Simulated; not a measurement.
# SiRu (P1) in the unnamed code: convergence with smearing width

Aim: find how far smearing width must go before the results for SiRu settle, at PBEsol+U. This setting moves, with any that are tied to it; all else stays.

All numbers are computed with the unnamed code; they aren't measurements. Logs are shortened: lines on timing, memory, paths and dates and some standing lists are left out, and cuts for length are marked.

### 1 The cell of the first run

The typed cell holds 2 atoms: a = 2.916 Å, b = 2.916 Å, c = 2.916 Å, α = 90.00°, β = 90.00°, γ = 90.00°.

The cell comes from a database or a generator and needn't be the stable form of this composition.

The cell isn't the ideal one: atoms moved at random, drawn with an rms of 0.05 Å.

### 2 With smearing width 0.3 eV

input.yaml reads:

```yaml
crystal:
  lattice:
    - [2.91612407, 0.0, 0.0]
    - [0.0, 2.91612407, 0.0]
    - [0.0, 0.0, 2.91612407]
  atoms:
    - { symbol: Ru, position: [-0.006762, -0.012727, -0.007511] }
    - { symbol: Si, position: [0.496187, 0.512719, 0.509741] }
hamiltonian:
  xc: pbesol
  pseudopotentials: { kind: paw, source: jth, xc_functional: pbe }
  hubbard: { sites: [{ species: Ru, l: d, u_eff: 1.0 }] }
kpoints:
  mp_grid: { grid: [7, 7, 7] }
scf:
  occupations: { method: fermi_dirac, width: 0.3 }
output:
  forces: true
  stress: true
  eigenvalues: true
```

Potentials or basis: JTH PAW.

The run is started by

```bash
$ dft run input.yaml --threads 2 --pin off --max-ram 5632MiB --backend cpu --events-out ev --progress --plain --runs-dir out
```

The log of the run:

```text
Warning: the checks of this Ru dataset prove no rule for summing its radial tables, as where they were carried onto another mesh than they were made on, and Gregory's rule is taken, under which a leading mesh point left out moves its sums only by what lay on the interval it spanned. That does not make them correct, and they differ from Quantum ESPRESSO's on this file; a re-export a fraction of a mesh step off can move them. hamiltonian.pseudopotentials.radial_quadrature: simpson_from_first_knot sums it by `pw.x`'s rule; on a PAW file no value gives `pw.x`'s numbers. What more to know: hamiltonian.pseudopotentials.radial_quadrature, in the input reference
Warning: the checks of this Si dataset prove no rule for summing its radial tables, as where they were carried onto another mesh than they were made on, and Gregory's rule is taken, under which a leading mesh point left out moves its sums only by what lay on the interval it spanned. That does not make them correct, and they differ from Quantum ESPRESSO's on this file; a re-export a fraction of a mesh step off can move them. hamiltonian.pseudopotentials.radial_quadrature: simpson_from_first_knot sums it by `pw.x`'s rule; on a PAW file no value gives `pw.x`'s numbers. What more to know: hamiltonian.pseudopotentials.radial_quadrature, in the input reference
Warning: RAYON_NUM_THREADS=2 ignored (pool sized by the plan → 2); use --threads N
Ru: projections on atomic orbitals take those of the free atom [Ar 3d10] 4s2 4p6 4d7 5s1, of charge +0.00 (hamiltonian.pseudopotentials.projection_atoms); the dataset's partial waves leave at most 5.7e-7 of an orbital's norm unspanned inside its sphere
Si: projections on atomic orbitals take those of the free atom [Ne] 3s2 3p2, of charge +0.00 (hamiltonian.pseudopotentials.projection_atoms); the dataset's partial waves leave at most 2.2e-9 of an orbital's norm unspanned inside its sphere
band count auto-derived: 15 (N_el = 20.0; filled up to band 10; 14 by the electrons, moments and atoms)
Engine: dft, x86_64-unknown-linux-gnu
Pseudopotentials: kind: paw
Pseudopotential: Ru, paw, valence charge 16, recommended cutoff 1800 eV (normal), Ru.paw
Pseudopotential: Si, paw, valence charge 4, recommended cutoff 390 eV (normal), Si.paw
Functional definition: PBEsol
  exchange = pbesol_x
  correlation = pbesol_c
Crystal: 2 atoms, lattice volume = 24.798 Å³
Basis set: ecut = 1800 eV, 4337 PW (Γ), exchange–correlation on 100×100×100 points (8 copies of the dense FFT grid, shifted against one another)
Bands: 15, of which v1, the nominal top of the filled ones, is band 10 counted from 1 (9 counted from 0)
Symmetry: 1 space group operations
Space group: P1 (ITA 1), of the structure as read, at distance tolerance 2.9e-5 Å
k-points: 172 of 343 (time reversal used)
Non-local potential: Ru, projectors of the file, l = 0: 2, l = 1: 2, l = 2: 2
Non-local potential: Si, projectors of the file, l = 0: 2, l = 1: 2
PAW form: soft (Blöchl's): semilocal exchange-correlation on the pseudo side does not see the compensation charge
PAW frozen core: Ru, regenerated for the run's functional, and the local potential with it (the file was generated under x = pbe(κ = 0.804, μ = 0.2195149727645171), c = pbe(β = 0.06672455060314922))
PAW frozen core: Si, regenerated for the run's functional, and the local potential with it (the file was generated under x = pbe(κ = 0.804, μ = 0.2195149727645171), c = pbe(β = 0.06672455060314922))
PAW one-centre angular grid: Ru, 590 points (default); XC on 64 Gauss nodes
PAW one-centre angular grid: Si, 110 points (default); XC on 97 of its mesh's 825 points in the sphere
Initial density: superposition of atomic densities (chi_scale 0.1, normalization cell, long waves kept (reshape's long-wave potential 0.00 eV rms))
Initial wavefunctions: pseudopotential atomic-orbital guess
Functional: x = pbesol(κ = 0.804, μ = 0.12345679012345678), c = pbesol(β = 0.046)
SCF iter   1: F=—  HF=-6433.963789 eV  |F-HF|=—  |Δ(HF+E_count)|=         —  Δρ=1.14e-1  dr2=3.74e0  ethr=3.10e-3  ⟨swp⟩=8.4  Hψ=19600  notcnv=0
preconditioner: auto → none  [metal: Δε(μ)=0.338 eV  Ē_g=10.216 eV  σ=0.300 eV  W_gap=0.27  n_scr=6 (ndim 8)  ℏωp=25.8 eV  f_vac=0.004  D(μ)=0.55/eV (n_scr^D=0)  sad-step TF]
SCF iter   2: F=—  HF=-6433.164846 eV  |F-HF|=—  |Δ(HF+E_count)|=   7.99e-1  Δρ=2.89e-2  dr2=1.36e-1  ethr=3.10e-3  ⟨swp⟩=2.4  Hψ=6327  notcnv=0
SCF iter   3: F=—  HF=-6433.125636 eV  |F-HF|=—  |Δ(HF+E_count)|=   3.92e-2  Δρ=1.24e-2  dr2=2.87e-2  ethr=6.81e-4  ⟨swp⟩=1.4  Hψ=3242  notcnv=0
SCF iter   4: F=—  HF=-6433.121927 eV  |F-HF|=—  |Δ(HF+E_count)|=   3.71e-3  Δρ=2.87e-3  dr2=2.59e-3  ethr=1.44e-4  ⟨swp⟩=2.5  Hψ=3416  notcnv=0
SCF iter   5: F=—  HF=-6433.121967 eV  |F-HF|=—  |Δ(HF+E_count)|=   4.02e-5  Δρ=5.08e-4  dr2=8.51e-5  ethr=1.30e-5  ⟨swp⟩=2.9  Hψ=4531  notcnv=0
SCF iter   6: F=—  HF=-6433.121970 eV  |F-HF|=—  |Δ(HF+E_count)|=   2.97e-6  Δρ=1.12e-4  dr2=3.22e-6  ethr=4.25e-7  ⟨swp⟩=3.6  Hψ=5435  notcnv=0
SCF iter   7: F=-6433.121970 eV  HF=-6433.121970 eV  |F-HF|=2.76e-7  |Δ(HF+E_count)|=   1.96e-7  Δρ=1.30e-5  dr2=1.78e-8  ethr=5.00e-10  ⟨swp⟩=11.1  Hψ=24066  notcnv=0
SCF 1 converged in 7 iterations: F = -6433.121970 eV  dr2 = 1.78e-8
SCF converged after 7 iterations
Free energy (F): -6433.121970 eV
Harris-Foulkes:  -6433.121970 eV  (|F-HF|=2.76e-7)
Internal energy: -6432.936598 eV  (E = F + TS)
E sigma→0 (E₀):  -6433.029284 eV
Entropy (-TS):   -0.185371 eV (-92.686 meV/atom)
Fermi energy:    19.680053 eV
--- Per-component energies (eV) ---
  E_band       = -63.740714
  E_kinetic    = 365.357484
  E_local      = -1528.059458  (includes V_loc(G=0)·N_el)
  E_nonlocal   = 438.670902
  E_hartree    = 553.902461
  E_xc         = -173.457952
  E_vxc        = -189.373927  (∫ρ·V_xc dr)
  E_hubbard    = 0.894272  (on-site DFT+U / exact-exchange correction)
  E_vhub       = -2.014930  (the Hubbard potential's part of the band-sum identity)
  E_paw        = -3932.310834  (= ΣΔE_a)
  E_vpaw       = -256.124623  (= ΣTr[D̂ρ^β])
  E_aug_tail   = 0.000028  (compensation charges beyond the density's cutoff)
  E_ewald      = -2158.217847
  E_core_change = 0.284345  (= ΣΔE_core)
  E_smearing   = -0.185371  (= −TS)
  E_closure    = -0.000000  (closes the sum)
  Σ components = -6433.121970   (vs F -6433.121970, Δ=0.00e0)
--- Forces (eV/Å), atoms counted from 1 ---
  atom   1  Ru     0.04212206     0.35281201     0.24309756
  atom   2  Si    -0.04213379    -0.35290549    -0.24316337
  max |Σ_I F_I| component: 9.35e-5 eV/Å
--- Stress (GPa, compression-positive) ---
       -0.338111       0.173479       0.118756
        0.173479      -0.567949       1.006566
        0.118756       1.006566      -0.444920
  P = ⅓ Tr σ = -0.4503 GPa (-4.503 kbar)
--- Band table (eV; the first three rows and the last of 172) ---
  k-point 0: bands = ["-52.9277", "-22.9053", "-22.9039", "-22.8971", "6.5224", "14.4494", "14.4510", "18.6324", "18.6571", "18.6729", "22.4039", "22.4081", "22.4284", "29.2764", "29.3096"]
  k-point 1: bands = ["-52.9234", "-22.9575", "-22.8997", "-22.8945", "6.9205", "14.4546", "14.6120", "17.9491", "17.9699", "18.7211", "21.2378", "23.3877", "23.4204", "28.3663", "29.9745"]
  k-point 2: bands = ["-52.9139", "-23.0791", "-22.8888", "-22.8838", "8.0487", "13.7775", "15.0136", "16.9073", "16.9354", "18.8592", "20.3100", "25.3464", "25.3535", "26.6477", "30.3346"]
  k-point 171: bands = ["-52.8979", "-23.1630", "-22.9291", "-22.9184", "9.9757", "12.6162", "15.1976", "15.9916", "17.0700", "18.0092", "20.8493", "24.9694", "25.4378", "28.3891", "28.7447"]
Occupation matrices written to <dir>
```

Run time: 51 s. Hardware: 2 threads of Intel Xeon at 2.50GHz (Skylake/Cascade Lake), shared host; peak memory 1.1 GiB.

Results:

```yaml
Free_energy: -6433.1220 eV
Pressure: -0.5 GPa
Largest_force: 0.431 eV/Å
Band_gap_on_the_k_mesh: none (metal or under the smearing width)
```

### 3 With smearing width 0.2 eV

input.yaml: that of step 2 with these lines changed.

```diff
@@ -15,3 +15,3 @@
 scf:
-  occupations: { method: fermi_dirac, width: 0.3 }
+  occupations: { method: fermi_dirac, width: 0.2 }
 output:
```

Potentials or basis: JTH PAW.

The run is started by

```bash
$ dft run input.yaml --threads 2 --pin off --max-ram 5632MiB --backend cpu --events-out ev --progress --plain --runs-dir out
```

It took 50 s on 2 threads of Intel Xeon at 2.50GHz (Skylake/Cascade Lake), shared host; peak memory 1.1 GiB.

What came out:

- Free energy: -6433.0747 eV
- Pressure: -1.0 GPa
- Largest force: 0.415 eV/Å
- Band gap on the k mesh: none (metal or under the smearing width)

### 4 With smearing width 0.15 eV

input.yaml: that of step 3 with these lines changed.

```diff
@@ -15,3 +15,3 @@
 scf:
-  occupations: { method: fermi_dirac, width: 0.2 }
+  occupations: { method: fermi_dirac, width: 0.15 }
 output:
```

The run is started by

```bash
$ dft run input.yaml --threads 2 --pin off --max-ram 5632MiB --backend cpu --events-out ev --progress --plain --runs-dir out
```

It took 53 s on 2 threads of Intel Xeon at 2.50GHz (Skylake/Cascade Lake), shared host; peak memory 1.1 GiB.

Results:

```yaml
Free_energy: -6433.0595 eV
Pressure: -1.0 GPa
Largest_force: 0.405 eV/Å
Band_gap_on_the_k_mesh: none (metal or under the smearing width)
```

### 5 With smearing width 0.1 eV

input.yaml: that of step 4 with these lines changed.

```diff
@@ -15,3 +15,3 @@
 scf:
-  occupations: { method: fermi_dirac, width: 0.15 }
+  occupations: { method: fermi_dirac, width: 0.1 }
 output:
```

The run is started by

```bash
$ dft run input.yaml --threads 2 --pin off --max-ram 5632MiB --backend cpu --events-out ev --progress --plain --runs-dir out
```

It took 57 s on 2 threads of Intel Xeon at 2.50GHz (Skylake/Cascade Lake), shared host; peak memory 1.1 GiB.

What came out:

* Free energy: -6433.0475 eV
* Pressure: -1.0 GPa
* Largest force: 0.391 eV/Å
* Band gap on the k mesh: none (metal or under the smearing width)

### 6 With smearing width 0.05 eV

input.yaml: that of step 5 with these lines changed.

```diff
@@ -15,3 +15,3 @@
 scf:
-  occupations: { method: fermi_dirac, width: 0.1 }
+  occupations: { method: fermi_dirac, width: 0.05 }
 output:
```

Potentials or basis: JTH PAW.

The run is started by

```bash
$ dft run input.yaml --threads 2 --pin off --max-ram 5632MiB --backend cpu --events-out ev --progress --plain --runs-dir out
```

Wall time 56 s (2 threads of Intel Xeon at 2.50GHz (Skylake/Cascade Lake), shared host); peak memory 1.1 GiB.

It converged, with:

```
Free energy            : -6433.0384 eV
Pressure               : -0.9 GPa
Largest force          : 0.380 eV/Å
Band gap on the k mesh : none (metal or under the smearing width)
```

### 7 With smearing width 0.025 eV

input.yaml: that of step 6 with these lines changed.

```diff
@@ -15,3 +15,3 @@
 scf:
-  occupations: { method: fermi_dirac, width: 0.05 }
+  occupations: { method: fermi_dirac, width: 0.025 }
 output:
```

The run is started by

```bash
$ dft run input.yaml --threads 2 --pin off --max-ram 5632MiB --backend cpu --events-out ev --progress --plain --runs-dir out
```

Wall time 62 s (2 threads of Intel Xeon at 2.50GHz (Skylake/Cascade Lake), shared host); peak memory 1.1 GiB.

It converged, with:

```yaml
Free_energy: -6433.0350 eV
Pressure: -1.0 GPa
Largest_force: 0.372 eV/Å
Band_gap_on_the_k_mesh: none (metal or under the smearing width)
```

### 8 With smearing width 0.01 eV

input.yaml: that of step 7 with these lines changed.

```diff
@@ -15,3 +15,3 @@
 scf:
-  occupations: { method: fermi_dirac, width: 0.025 }
+  occupations: { method: fermi_dirac, width: 0.01 }
 output:
```

The run is started by

```bash
$ dft run input.yaml --threads 2 --pin off --max-ram 5632MiB --backend cpu --events-out ev --progress --plain --runs-dir out
```

Wall time 63 s (2 threads of Intel Xeon at 2.50GHz (Skylake/Cascade Lake), shared host); peak memory 1.1 GiB.

It converged, with:

```
Free energy            : -6433.0336 eV
Pressure               : -1.0 GPa
Largest force          : 0.367 eV/Å
Band gap on the k mesh : none (metal or under the smearing width)
```

### 9 With smearing width 0.005 eV

input.yaml: that of step 8 with these lines changed.

```diff
@@ -15,3 +15,3 @@
 scf:
-  occupations: { method: fermi_dirac, width: 0.01 }
+  occupations: { method: fermi_dirac, width: 0.005 }
 output:
```

Potentials or basis: JTH PAW.

The run is started by

```bash
$ dft run input.yaml --threads 2 --pin off --max-ram 5632MiB --backend cpu --events-out ev --progress --plain --runs-dir out
```

It took 55 s on 2 threads of Intel Xeon at 2.50GHz (Skylake/Cascade Lake), shared host; peak memory 1.1 GiB.

It converged, with:

| Property | Result |
| --- | --- |
| Free energy | -6433.0333 eV |
| Pressure | -1.0 GPa |
| Largest force | 0.366 eV/Å |
| Band gap on the k mesh | none (metal or under the smearing width) |

### 10 Result

```tsv
smearing width	energy less the tightest run, at zero smearing (meV/atom)	pressure (GPa)	largest force (eV/Å)	SCF cycles	CPU time (s)	peak memory (GiB)
0.3 eV	1.95	-0.45	0.431	7	99	1.1
0.2 eV	-3.37	-0.97	0.415	7	96	1.1
0.15 eV	-3.10	-1.03	0.405	7	100	1.1
0.1 eV	-1.85	-0.99	0.391	8	110	1.1
0.05 eV	-0.67	-0.93	0.380	7	110	1.1
0.025 eV	-0.18	-0.95	0.372	8	120	1.1
0.01 eV	-0.06	-0.99	0.367	8	120	1.1
0.005 eV	0.00	-0.99	0.366	8	110	1.1
```

Against the tightest run, the energy stays within 1 meV/atom from 0.05 eV on; the pressure stays within 0.1 GPa from 0.2 eV on; the largest force stays within 0.005 eV/Å from 0.01 eV on. Narrower smearing needs a denser k mesh, so at a fixed mesh the narrowest width isn't the most accurate. The tightest run that finished is the yardstick and may itself not be fully converged.

Caveats: U without spin polarisation on a metal has little footing; the U is typed as a test and isn't derived for this compound.
